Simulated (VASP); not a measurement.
Input of a VASP 6.6.1 run:

INCAR

```
SYSTEM = Bi2Te2Se
ALGO = Normal ; EDIFF = 1E-6
ENCUT = 520 ; GGA = PE
ISIF = 2 ; ISMEAR = 0
KPAR = 2 ; LASPH = .TRUE.
LCHARG = .FALSE. ; LREAL = .FALSE.
LWAVE = .FALSE. ; NELM = 80
PREC = Accurate ; SIGMA = 0.02
```

The input KPOINTS:

```
k-points
0
G
  8 8 8
  0 0 0
```

POSCAR

```
Bi2Te2Se
1.0
    2.1609687617      1.2476358963     10.5855712543
   -2.1609687617      1.2476358963     10.5855712543
    0.0000000000     -2.4952717926     10.5855712543
Bi Te Se
2 2 1
Direct
    0.3917212400      0.3917212400      0.3917212400
    0.6082787600      0.6082787600      0.6082787600
    0.7804048700      0.7804048700      0.7804048700
    0.2195951300      0.2195951300      0.2195951300
    0.0000000000      0.0000000000      0.0000000000
```

The input KPOINTS_OPT:

```
path GLB1,BZGX,QFP1Z,LP
10
line-mode
reciprocal
 0.0000000000  0.0000000000  0.0000000000  G
 0.5000000000  0.0000000000  0.0000000000  L

 0.5000000000  0.0000000000  0.0000000000  L
 0.5000000000  0.1759276236 -0.1759276236  B1

 0.8240723764  0.5000000000  0.1759276236  B
 0.5000000000  0.5000000000  0.5000000000  Z

 0.5000000000  0.5000000000  0.5000000000  Z
 0.0000000000  0.0000000000  0.0000000000  G

 0.0000000000  0.0000000000  0.0000000000  G
 0.3379638118  0.0000000000 -0.3379638118  X

 0.6620361882  0.3379638118  0.0000000000  Q
 0.5000000000  0.5000000000  0.0000000000  F

 0.5000000000  0.5000000000  0.0000000000  F
 0.6620361882  0.6620361882  0.1759276236  P1

 0.6620361882  0.6620361882  0.1759276236  P1
 0.5000000000  0.5000000000  0.5000000000  Z

 0.5000000000  0.0000000000  0.0000000000  L
 0.8240723764  0.3379638118  0.3379638118  P
```

Potentials or basis: VASP PAW PBE potentials, release 64 (Bi_d, Te, Se).

Command:

```bash
$ cat potpaw_PBE.64/Bi_d/POTCAR potpaw_PBE.64/Te/POTCAR potpaw_PBE.64/Se/POTCAR > POTCAR
$ mpirun -np 2 vasp_std > vasp.out
```

Problem. What does it give for the band gap on the k mesh?

Solution. 0.46 eV, direct.

Problem. What does it give for the pressure?

Solution. 0.9 GPa.

Problem. Predict the band gap along the path.

Solution. 0.46 eV, direct.

Problem. Predict the largest force.

Solution. 0.150 eV/Å.

Forces in eV/Å, atoms in the order of the input:
```
Bi   0.000  0.000 -0.055
Bi   0.000  0.000  0.055
Te   0.000  0.000  0.150
Te   0.000  0.000 -0.150
Se   0.000  0.000  0.000
```

Caveat: spin-orbit coupling is left out, which as a rule narrows the gap of such compounds by several tenths of an eV.

Run time: the PBE band structure behind this (5 atoms in its input) took 19 min of wall time on 2 MPI ranks of Intel Xeon 6975P-C (Granite Rapids). The host was shared with other jobs.
